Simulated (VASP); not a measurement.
# VO2 (P2_1/c) in VASP: single point with PBEsol+U

Aim: the single point of VO2 with PBEsol+U.

Everything below comes from runs of VASP 6.6.1. Logs are shortened: lines on timing, memory, paths and dates and some standing lists are left out, and cuts for length are marked.

### Step 1. The cell of the first run

The typed cell holds 12 atoms: a = 5.352 Å, b = 4.450 Å, c = 5.353 Å, α = 90.00°, β = 112.56°, γ = 90.00°.

### Step 2. Single point, PBEsol+U, collinear spin, antiferromagnetic start

The input, INCAR:

```
SYSTEM = VO2
  ALGO = Normal
  EDIFF = 1E-7
  ENCUT = 520
  GGA = PS
  ISIF = 2
  ISMEAR = 0
  ISPIN = 2
  KPAR = 4
  LASPH = .True.
  LCHARG = .False.
  LDAU = .True.
  LDAUJ = 0 0
  LDAUL = 2 -1
  LDAUPRINT = 1
  LDAUTYPE = 2
  LDAUU = 3.25 0
  LMAXMIX = 4
  LORBIT = 11
  LREAL = .False.
  LWAVE = .False.
  MAGMOM = 2 2 -2 -2 0 0 0 0 0 0 0 0
  NBANDS = 66
  NELM = 150
  PREC = Accurate
  SIGMA = 0.01
```

The input, KPOINTS:

```
k-points
0
Gamma
  6 8 6
  0 0 0
```

The input, POSCAR:

```
VO2
1.0
    5.3501968863      0.0000000000      0.1298502936
    0.0000000000      4.4496885663      0.0000000000
   -2.1729227181      0.0000000000      4.8920077139
V O
4 8
Direct
    0.2500006970     -0.0000166918      0.2500439948
    0.7499993030      0.4999833082      0.2499560052
    0.7499994457      1.0000177948      0.7499559566
    0.2500005543      0.5000177948      0.7500440434
    0.1007304499      0.7976704698      0.8986816083
    0.8992695501      0.2976704698      0.6013183917
    0.8992693828      0.2023291413      0.1013185650
    0.1007306172      0.7023291413      0.3986814350
    0.3992681043      0.2976457847      0.1012756773
    0.6007318957      0.7976457847      0.3987243227
    0.6007320466      0.7023535012      0.8987242304
    0.3992679534      0.2023535012      0.6012757696
```

Potentials or basis: VASP PAW PBE potentials, release 64 (V_sv, O).

The run is started by

```sh
> cat potpaw_PBE.64/V_sv/POTCAR potpaw_PBE.64/O/POTCAR > POTCAR
> mpirun -np 4 vasp_std > vasp.out
```

OUTCAR:

```text
SYSTEM = VO2
   EDIFF = 1E-7
   ENCUT = 520
   GGA = PS
   ISIF = 2
   ISMEAR = 0
   ISPIN = 2
   LASPH = .True.
   LORBIT = 11
   LREAL = .False.
   NELM = 150
   PREC = Accurate

 ion  position               nearest neighbor table
   1  0.250  1.000  0.250-   8 1.87   9 1.87  10 1.95   7 1.95  12 1.96   5 1.96
   2  0.750  0.500  0.250-   7 1.87  10 1.87   9 1.95   8 1.95  11 1.96   6 1.96
   3  0.750  0.000  0.750-   6 1.87  11 1.87  12 1.95   5 1.95  10 1.96   7 1.96
   4  0.250  0.500  0.750-   5 1.87  12 1.87  11 1.95   6 1.95   9 1.96   8 1.96
   5  0.101  0.798  0.899-   4 1.87   3 1.95   1 1.96
   6  0.899  0.298  0.601-   3 1.87   4 1.95   2 1.96
   7  0.899  0.202  0.101-   2 1.87   1 1.95   3 1.96
   8  0.101  0.702  0.399-   1 1.87   2 1.95   4 1.96
   9  0.399  0.298  0.101-   1 1.87   2 1.95   4 1.96
  10  0.601  0.798  0.399-   2 1.87   1 1.95   3 1.96
  11  0.601  0.702  0.899-   3 1.87   4 1.95   2 1.96
  12  0.399  0.202  0.601-   4 1.87   3 1.95   1 1.96

  LATTYP: Found a simple monoclinic cell.
 ALAT       =     5.3517724000
 B/A-ratio  =     0.8314420408
 C/A-ratio  =     1.0002071046
 COS(beta)  =    -0.3836416525

  Lattice vectors:

 A1 = (   5.3501968863,   0.0000000000,   0.1298502936)
 A2 = (   0.0000000000,   4.4496885663,   0.0000000000)
 A3 = (  -2.1729227181,   0.0000000000,   4.8920077139)

Analysis of symmetry for initial positions (statically):
=====================================================================
 Subroutine PRICEL returns:
 Original cell was already a primitive cell.

 Routine SETGRP: Setting up the symmetry group for a
 simple monoclinic supercell.

 Subroutine GETGRP returns: Found  4 space group operations
 (whereof  2 operations were pure point group operations)
 out of a pool of  4 trial point group operations.

The static configuration has the point symmetry S_2 .
 The point group associated with its full space group is C_2h.

Analysis of symmetry for dynamics (positions and initial velocities):
=====================================================================
 Subroutine PRICEL returns:
 Original cell was already a primitive cell.

 Routine SETGRP: Setting up the symmetry group for a
 simple monoclinic supercell.

 Subroutine GETGRP returns: Found  4 space group operations
 (whereof  2 operations were pure point group operations)
 out of a pool of  4 trial point group operations.

The dynamic configuration has the point symmetry S_2 .
 The point group associated with its full space group is C_2h.

Analysis of structural, dynamic, and magnetic symmetry:
=====================================================================
 Subroutine PRICEL returns:
 Original cell was already a primitive cell.

 Routine SETGRP: Setting up the symmetry group for a
 simple monoclinic supercell.

 Subroutine GETGRP returns: Found  4 space group operations
 (whereof  2 operations were pure point group operations)
 out of a pool of  4 trial point group operations.

The overall configuration has the point symmetry S_2 .
 The point group associated with its full space group is C_2h.

 Subroutine INISYM returns: Found  4 space group operations
 (whereof  2 operations are pure point group operations),
 and found     1 'primitive' translations

----------------------------------------------------------------------------------------

                                     Primitive cell

  volume of cell :     117.7181

  direct lattice vectors                    reciprocal lattice vectors
     5.350196886  0.000000000  0.129850294     0.184915567  0.000000000  0.082135446
     0.000000000  4.449688566  0.000000000     0.000000000  0.224734829  0.000000000
    -2.172922718  0.000000000  4.892007714    -0.004908279  0.000000000  0.202234899

  length of vectors
     5.351772400  4.449688566  5.352880777     0.202336349  0.224734829  0.202294453

  position of ions in fractional coordinates (direct lattice)
[... 94 lines left out ...]
   LNONCOLLINEAR =      F non collinear calculations
   LSORBIT =      F    spin-orbit coupling
   LASPH  =      T    aspherical Exc in radial PAW
   ENCUT  =  520.0 eV  38.22 Ry    6.18 a.u.   9.95  8.27  9.95*2*pi/ulx,y,z
   NELM   =    150;   NELMIN=  2; NELMDL= -5     # of ELM steps
   EDIFF  = 0.1E-06   stopping-criterion for ELM
   LREAL  =      F    real-space projection
   EDIFFG = 0.1E-05   stopping-criterion for IOM
   NSW    =      0    number of steps for IOM
   IBRION =     -1    ionic relax: 0-MD 1-quasi-New 2-CG
   NFREE  =      0    steps in history (QN), initial steepest desc. (CG)
   ISIF   =      2    stress and relaxation
   ISYM   =      2    0-nonsym 1-usesym 2-fastsym
   POTIM  = 0.5000    time-step for ionic-motion
   TEBEG  =    0.0;   TEEND  =   0.0 temperature during run
   PSTRESS=    0.0 pullay stress
   NELECT =     100.0000    total number of electrons
   NUPDOWN=      -1.0000    fix difference up-down
   EMIN   =  10.00;   EMAX   =-10.00  energy-range for DOS
   EFERMI =   0.00;   METHOD = LEGACY
   ISMEAR =     0;   SIGMA  =   0.01  broadening in eV -4-tet -1-fermi 0-gaus
   EFERMI_NEDOS =   21; number of points for ismear=-14 and -15
   IALGO  =     38    algorithm
   IMIX   =      4    mixing-type and parameters
     AMIX     =   0.40;   BMIX     =  1.00
     AMIX_MAG =   1.60;   BMIX_MAG =  1.00
  volume/ion in A,a.u.               =       9.81        66.20
  Fermi-wavevector in a.u.,A,eV,Ry     =   1.550459  2.929943 32.707377  2.403924
  Thomas-Fermi vector in A             =   2.655120
   LORBIT       =     11    0 simple, 1 ext, 2 COOP (PROOUT), +10 PAW based schemes
 LDA+U is selected, type is set to LDAUTYPE =  2
   angular momentum for each species LDAUL =     2   -1
   U (eV)           for each species LDAUU =   3.2  0.0
   J (eV)           for each species LDAUJ =   0.0  0.0
   GGA     = PS    functional components
   LHFCALC =     F    Hartree Fock is set to
   AEXX    =    0.0000 exact exchange contribution
   IVDW    =     0    specifies the selected vdW correction
   LEPSILON=     F    determine dielectric tensor
   LRPA    =     F    only Hartree local field effects (RPA)
 spin polarized calculation
 Gauss-broadening in eV      SIGMA  =   0.01
  energy-cutoff  :      520.00
  volume of cell :      117.72
 maximum number of plane-waves:      3194
   NGX = 19   NGY = 17   NGZ = 19

 number of electron      99.9999998 magnetization       0.0000000

atom =   1  type =  1  l = 2

 onsite density matrix

spin component  1
[... 116 lines left out ...]
  o =  0.0614  v = -0.4511  0.2862  0.4840  0.6607  0.2094  0.0000  0.0000  0.0000  0.0000  0.0000      0.0000  0.0000  0.0000  0.0000  0.0000  0.0000  0.0000  0.0000  0.0000  0.0000
  o =  0.1190  v = -0.3937 -0.5868 -0.5584  0.2926  0.3213  0.0000  0.0000  0.0000  0.0000  0.0000      0.0000  0.0000  0.0000  0.0000  0.0000  0.0000  0.0000  0.0000  0.0000  0.0000
  o =  0.1346  v =  0.0042  0.0014  0.2507 -0.4526  0.8557  0.0000  0.0000  0.0000  0.0000  0.0000      0.0000  0.0000  0.0000  0.0000  0.0000  0.0000  0.0000  0.0000  0.0000  0.0000
  o =  0.1483  v =  0.0000  0.0000  0.0000  0.0000  0.0000  0.3561  0.6112  0.5488 -0.3316 -0.2976      0.0000  0.0000  0.0000  0.0000  0.0000  0.0000  0.0000  0.0000  0.0000  0.0000
  o =  0.1723  v =  0.0000  0.0000  0.0000  0.0000  0.0000 -0.0093 -0.0197  0.2290 -0.4443  0.8659      0.0000  0.0000  0.0000  0.0000  0.0000  0.0000  0.0000  0.0000  0.0000  0.0000
  o =  0.2733  v =  0.3727  0.6017 -0.5551  0.2995  0.3182  0.0000  0.0000  0.0000  0.0000  0.0000      0.0000  0.0000  0.0000  0.0000  0.0000  0.0000  0.0000  0.0000  0.0000  0.0000
  o =  0.2995  v =  0.0000  0.0000  0.0000  0.0000  0.0000  0.3727  0.6001 -0.5585  0.2969  0.3177      0.0000  0.0000  0.0000  0.0000  0.0000  0.0000  0.0000  0.0000  0.0000  0.0000
  o =  0.3392  v = -0.7089  0.4601 -0.2882 -0.4282 -0.1393  0.0000  0.0000  0.0000  0.0000  0.0000      0.0000  0.0000  0.0000  0.0000  0.0000  0.0000  0.0000  0.0000  0.0000  0.0000
  o =  0.3653  v =  0.0000  0.0000  0.0000  0.0000  0.0000  0.7218 -0.4218  0.3260  0.4222  0.1285      0.0000  0.0000  0.0000  0.0000  0.0000  0.0000  0.0000  0.0000  0.0000  0.0000
  o =  0.9210  v =  0.0000  0.0000  0.0000  0.0000  0.0000 -0.4616  0.2968  0.4777  0.6529  0.2105      0.0000  0.0000  0.0000  0.0000  0.0000  0.0000  0.0000  0.0000  0.0000  0.0000

 number of electron     100.0000005 magnetization       0.0000000

 Free energy of the ion-electron system (eV)
  ---------------------------------------------------
  ext. energy  EPLUGINS =         0.00000000
  ---------------------------------------------------
  free energy    TOTEN  =       -97.94507309 eV

  energy without entropy =      -97.94507309  energy(sigma->0) =      -97.94507309

 E-fermi :   5.4357     XC(G=0): -12.0968

 val. band max:        5.2789992449   @ k =   0.0000   0.0000   0.5000
 cond. band min:       6.3781660057   @ k =   0.0000   0.0000   0.0000
 fundamental gap:      1.0991667608
 Fermi energy:         5.4357247362

 spin component 1

 k-point     1 :       0.0000    0.0000    0.0000
  band No.  band energies     occupation
      1     -59.9361      1.00000
      2     -59.9305      1.00000
      3     -58.9300      1.00000
      4     -58.9243      1.00000
      5     -34.0941      1.00000
      6     -34.0927      1.00000
[... 3113 lines left out ...]
     61       9.6196      0.00000
     62       9.7028      0.00000

 [... further k-points ...]

 [bands above 62 left out]

------------------------ aborting loop because EDIFF is reached ----------------------------------------

  FORCE on cell =-STRESS in cart. coord.  units (eV):
  Direction    XX          YY          ZZ          XY          YZ          ZX
  --------------------------------------------------------------------------------------
  -------------------------------------------------------------------------------------
  Total        2.8577819      2.9396386      2.7009922      0.0000000      0.0000000     -0.1417867
  in kB       38.8952336     40.0093268     36.7612809      0.0000000      0.0000000     -1.9297581
  external PRESSURE =      38.5552804 kB  Pullay stress =       0.0000000 kB

 VOLUME and BASIS-vectors are now :
 -----------------------------------------------------------------------------
  energy-cutoff  :      520.00
  volume of cell :      117.72
      direct lattice vectors                 reciprocal lattice vectors
     5.350196886  0.000000000  0.129850294     0.184915567  0.000000000  0.082135446
     0.000000000  4.449688566  0.000000000     0.000000000  0.224734829  0.000000000
    -2.172922718  0.000000000  4.892007714    -0.004908279  0.000000000  0.202234899

 POSITION                                       TOTAL-FORCE (eV/Angst)
 -----------------------------------------------------------------------------------
      0.79423      4.44961      1.25568         0.000783      0.000081     -0.001105
      3.46951      2.22477      1.32017        -0.000783      0.000081      0.001105
      2.38305      0.00008      3.76618        -0.000783     -0.000081      0.001105
     -0.29224      2.22492      3.70168         0.000783     -0.000081     -0.001105
     -1.41384      3.54939      4.40944        -0.032065      0.039768      0.024027
      3.50465      1.32454      3.05842         0.032065      0.039768     -0.024027
      4.59111      0.90030      0.61242         0.032065     -0.039768     -0.024027
     -0.32738      3.12515      1.96343        -0.032065     -0.039768      0.024027
      1.91610      1.32443      0.54729         0.031140      0.039142     -0.022845
      2.34764      3.54928      2.02857        -0.031140      0.039142      0.022845
      1.26118      3.12525      4.47457        -0.031140     -0.039142      0.022845
      0.82964      0.90041      2.99329         0.031140     -0.039142     -0.022845
 -----------------------------------------------------------------------------------
    total drift:                                0.004162      0.032610     -0.014305

  FREE ENERGIE OF THE ION-ELECTRON SYSTEM (eV)
  ---------------------------------------------------
  free  energy   TOTEN  =       -97.9450730941 eV

  energy  without entropy=      -97.9450730941  energy(sigma->0) =      -97.94507309

 total charge

# of ion       s       p       d       tot
------------------------------------------
    1        2.298   6.358   2.800  11.456
    2        2.298   6.358   2.800  11.456
    3        2.298   6.358   2.800  11.456
    4        2.298   6.358   2.800  11.456
    5        1.565   3.491   0.000   5.057
    6        1.565   3.491   0.000   5.057
    7        1.565   3.491   0.000   5.057
    8        1.565   3.491   0.000   5.057
    9        1.565   3.491   0.000   5.057
   10        1.565   3.491   0.000   5.057
   11        1.565   3.491   0.000   5.057
   12        1.565   3.491   0.000   5.057
--------------------------------------------------
tot         21.716  53.361  11.199  86.276

 magnetization (x)

# of ion       s       p       d       tot
------------------------------------------
    1        0.005   0.008   0.976   0.990
    2        0.005   0.008   0.976   0.990
    3       -0.005  -0.008  -0.976  -0.990
    4       -0.005  -0.008  -0.976  -0.990
    5        0.001   0.024   0.000   0.025
    6        0.001   0.024   0.000   0.025
    7       -0.001  -0.024   0.000  -0.025
    8       -0.001  -0.024   0.000  -0.025
    9       -0.001  -0.024   0.000  -0.025
   10       -0.001  -0.024   0.000  -0.025
   11        0.001   0.024   0.000   0.025
   12        0.001   0.024   0.000   0.025
--------------------------------------------------
tot          0.000   0.000   0.000   0.000
```

It took 9.6 min on 4 MPI ranks of Intel Xeon Platinum 8259CL at 2.50GHz (Skylake/Cascade Lake), shared host; peak memory 0.98 GiB.

Results:

```yaml
Free_energy: -97.9451 eV
Pressure: 3.9 GPa
Largest_force: 0.056 eV/Å
Band_gap_on_the_k_mesh: 1.10 eV
Net_moment: 0.00 μB per cell
Site_moments: V +0.99, -0.99; O +0.03, -0.03 μB
Valence_electrons_inside_the_program's_atomic_spheres: V 11.46; O 5.06
```

Forces in eV/Å, atoms in the order of the input:
```
V    0.001  0.000 -0.001
V   -0.001  0.000  0.001
V   -0.001  0.000  0.001
V    0.001  0.000 -0.001
O   -0.032  0.040  0.024
O    0.032  0.040 -0.024
O    0.032 -0.040 -0.024
O   -0.032 -0.040  0.024
O    0.031  0.039 -0.023
O   -0.031  0.039  0.023
O   -0.031 -0.039  0.023
O    0.031 -0.039 -0.023
```

Stress tensor (GPa, compression positive):
```
 3.89  0.00 -0.19
 0.00  4.00  0.00
-0.19  0.00  3.68
```

Eigenvalues of the final occupation matrices:
```csv
site,spin,trace,eigenvalues
site 1 d,1,1.91,0.15 0.17 0.30 0.37 0.92
site 1 d,2,0.93,0.06 0.12 0.13 0.27 0.34
site 2 d,1,1.91,0.15 0.17 0.30 0.37 0.92
site 2 d,2,0.93,0.06 0.12 0.13 0.27 0.34
site 3 d,1,0.93,0.06 0.12 0.13 0.27 0.34
site 3 d,2,1.91,0.15 0.17 0.30 0.37 0.92
site 4 d,1,0.93,0.06 0.12 0.13 0.27 0.34
site 4 d,2,1.91,0.15 0.17 0.30 0.37 0.92
```

Caveat: the PAW data sets were made with another functional, which shifts forces and pressure a little. The state reached can hang on the start; a lower one may exist.
